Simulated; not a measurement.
EuGe3Rh:

```xyz
5
Lattice="-2.2049 2.2049 5.0350 2.2049 -2.2049 5.0350 2.2049 2.2049 -5.0350" Properties=species:S:1:pos:R:3 pbc="T T T"
Eu    0.0000    0.0000    0.0197
Rh    0.0000    0.0000    3.5121
Ge    0.0000    0.0000    5.9065
Ge    0.0000    2.2049    2.4598
Ge    2.2049    0.0000    2.4598
```

The cell is a database's computed one.

```yaml
Program: an electronic-structure code
Task: relaxation of cell and atoms
Functional: revPBE
Dispersion: D4
Potentials_or_basis: built-in PAW
Cutoff: "420 eV (not typed: the program's choice for these potentials)"
k_mesh: 9 × 9 × 9
Occupations: fermi-dirac, width 0.05 eV
Spin: collinear spin, ferromagnetic start
Starting_moments: "[7.0, 0.6, 0.0, 0.0, 0.0] μB"
```

At the start: volume 19.58 Å³/atom.

**Question.** How do energy, volume and symmetry change on relaxing?

**Answer.** It ends after 4 steps and the volume is 19.19 Å³/atom (-2.0 %); space group I4mm (No. 107, to 0.05 Å); moment 6.71 μB per cell.

Step by step:
```
step  energy change (eV)  largest force (eV/Å)  volume (Å³)
   1              0.0000                0.1020        97.91
   2             -0.0133                0.0340        95.48
   3             -0.0138                0.0076        95.93
   4             -0.0130                0.0076        95.93
```

Final structure:
```xyz
5
Lattice="-2.1841 2.1841 5.0279 2.1841 -2.1841 5.0279 2.1841 2.1841 -5.0279" Properties=species:S:1:pos:R:3 pbc="T T T"
Eu    0.0000    0.0000    0.0178
Rh    0.0000    0.0000    3.5217
Ge    0.0000    0.0000    5.9026
Ge    0.0000    2.1841    2.4478
Ge    2.1841    0.0000    2.4478
```

Caveat: the plane-wave basis is chosen anew once the cell has moved, so the energies of steps on either side of that aren't comparable; without U or exact exchange the f levels are misplaced, which can close gaps and shift moments and volumes; the PAW data sets come from PBE, with cores solved anew for the run's functional, which leaves a small shift of forces and pressure.

The revPBE+D4 cell relaxation behind this (5 atoms in its input) needed 1.8 min of wall time on 2 threads of Intel Xeon 6975P-C (Granite Rapids), with a peak memory of 0.85 GiB. Launch command: `dft run input.yaml --threads 2 --pin off --max-ram 5632MiB --backend cpu --events-out ev --progress --plain --runs-dir out`. The host was shared, and the program was a development build.
